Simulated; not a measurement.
Density of states of H6PbCNCl3 (Pm, a = 5.683 Å, b = 5.632 Å, c = 5.808 Å, α = 90.00°, β = 91.28°, γ = 90.00°), in states per eV and primitive cell, averaged over bins of 0.5 eV. Theory: DFT PBE+D3(BJ), scalar-relativistic, plane waves, PAW.

Cutoff 420 eV; k points 4×4×4 on the computed 12-atom cell (Γ-centred); Gaussian smearing, width 0.02 eV; no spin polarisation.

The cell is relaxed at this level. The states (both spins) are summed by tetrahedra on a 6×6×6 mesh at the self-consistent density. Energies are bin centres; the table starts no lower than −8 eV and ends at 6 eV, or lower where the solved bands end.

The gap is 2.54 eV at this level, with the zero inside it.

```
E − E_F (eV) total Cl 3p Pb 6p H 1s C 2p Pb 6s
       -7.80   0.30   0.02   0.00  0.01  0.03   0.18
       -7.30   0.00   0.00   0.00  0.00  0.00   0.00
       -6.80   0.00   0.00   0.00  0.00  0.00   0.00
       -6.30   4.00   0.18   0.02  1.57  1.96   0.00
       -5.80   4.00   0.08   0.01  1.59  2.01   0.00
       -5.30   0.31   0.23   0.07  0.00  0.00   0.00
       -4.80   3.86   2.89   0.84  0.02  0.03   0.03
       -4.30   2.98   2.38   0.43  0.02  0.02   0.05
       -3.80   6.96   6.23   0.31  0.07  0.07   0.05
       -3.30  11.15  10.57   0.12  0.06  0.09   0.05
       -2.80   7.97   7.67   0.08  0.01  0.02   0.12
       -2.30   1.99   1.54   0.08  0.00  0.00   0.33
       -1.80   0.74   0.53   0.04  0.00  0.00   0.17
       -1.30   0.03   0.02   0.00  0.00  0.00   0.01
       -0.80   0.00   0.00   0.00  0.00  0.00   0.00
       -0.30   0.00   0.00   0.00  0.00  0.00   0.00
        0.20   0.00   0.00   0.00  0.00  0.00   0.00
        0.70   0.00   0.00   0.00  0.00  0.00   0.00
        1.20   0.16   0.01   0.14  0.00  0.00   0.00
        1.70   1.66   0.12   1.34  0.00  0.00   0.00
        2.20   2.35   0.27   1.80  0.01  0.00   0.01
        2.70   1.86   0.27   1.31  0.05  0.01   0.01
        3.20   2.03   0.32   1.21  0.16  0.02   0.01
        3.70   3.17   0.52   1.74  0.29  0.05   0.01
        4.20   2.65   0.32   0.90  0.50  0.14   0.00
        4.70   3.91   0.17   0.32  1.22  0.23   0.00
        5.20   3.69   0.06   0.06  0.99  0.22   0.00
        5.70   3.50   0.05   0.04  0.88  0.19   0.00
```

The columns after the total are the main Löwdin projections on the occupied valence shells of the potentials; 4 others are left out. The rest of the total lies in those, in shells that are empty in the free atom, which aren't projected, and between the atoms.

Spin-orbit coupling is left out, which matters for the bands of heavy elements.

Whether H6PbCNCl3 exists in this form wasn't checked.

Cost: 1 run of about 2.5 core-minutes, on Arm Neoverse V2 (shared hosts).